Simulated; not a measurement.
**Infrared modes and screening in SiO2 (I-42d)**

Perturbation theory with PBEsol in a PAW code on the PBEsol cell, ground state and force constants on a 6×6×6 mesh. (Simulation; spin polarisation is off.)

It is tetragonal, I-42d (No. 122); a = 4.984 Å, c = 7.336 Å in the conventional setting, 15.19 Å³ an atom. Around Si lie 4 O at 1.62 Å; around O lie 2 Si at 1.62 Å.

```yaml
crystal:
  lattice:
    - [-2.49217, 2.49217, 3.66818]
    - [2.49217, -2.49217, 3.66818]
    - [2.49217, 2.49217, -3.66818]
  atoms:
    - { symbol: Si, position: [0.00000, 0.00000, 0.00000] }
    - { symbol: Si, position: [0.75000, 0.25000, 0.50000] }
    - { symbol: O, position: [0.37500, 0.22103, 0.34603] }
    - { symbol: O, position: [0.97103, 0.62500, 0.84603] }
    - { symbol: O, position: [0.77897, 0.12500, 0.15397] }
    - { symbol: O, position: [0.87500, 0.02897, 0.65397] }
```

Optical modes without the longitudinal term:

| ω (cm⁻¹) | degeneracy | IR intensity, summed over the level ((D/Å)²/amu) |
| --- | --- | --- |
| 132 | 2 | 0.15 |
| 316 | 1 | 0.00 |
| 352 | 1 | 0.00 |
| 407 | 1 | 0.00 |
| 419 | 1 | 8.95 |
| 441 | 2 | 13.67 |
| 751 | 1 | 0.00 |
| 765 | 2 | 5.72 |
| 1053 | 1 | 30.95 |
| 1062 | 2 | 57.45 |
| 1101 | 1 | 0.00 |

All optical modes at Γ are real, from 132 to 1101 cm⁻¹ without the longitudinal term; this says nothing of other wave vectors. With the long-range field the highest mode reaches 1208 cm⁻¹. Of the real levels 6 are infrared active, the strongest at 1062 cm⁻¹.

The clamped-ion dielectric constant comes out as 2.23 along x and y, 2.25 along z. With the ions relaxed, ε⁰ is 3.9 along x and y, 4.1 along z. Born charges, averaged over directions: Si +3.33, O -1.66 e.

For comparison, on the r2SCAN cell the mean ε∞ is 2.15 with r2SCAN (ground state on 6×6×6; least gap 6.56 eV in its run on 8×8×8 and the special points).

Timing: 7 timed runs behind this needed 5.5 to 81 s of wall time each (median 13 s), on 4 threads of Arm Neoverse V1. For example: PBE band structure (6 atoms), 5.5 s; r2SCAN single point (6 atoms), 8.8 s; PBE relaxation (6 atoms), 10 s; PBEsol relaxation (6 atoms), 13 s; r2SCAN relaxation (6 atoms), 27 s; PBEsol phonon run, 58 s. Launch command: `dft run input.yaml --threads 4 --pin off --max-ram 6451MiB --backend cpu --events-out ev --progress --plain --runs-dir out`. Each time covers all that its run computed. The hosts were shared, so the times are rough. The program was a development build.
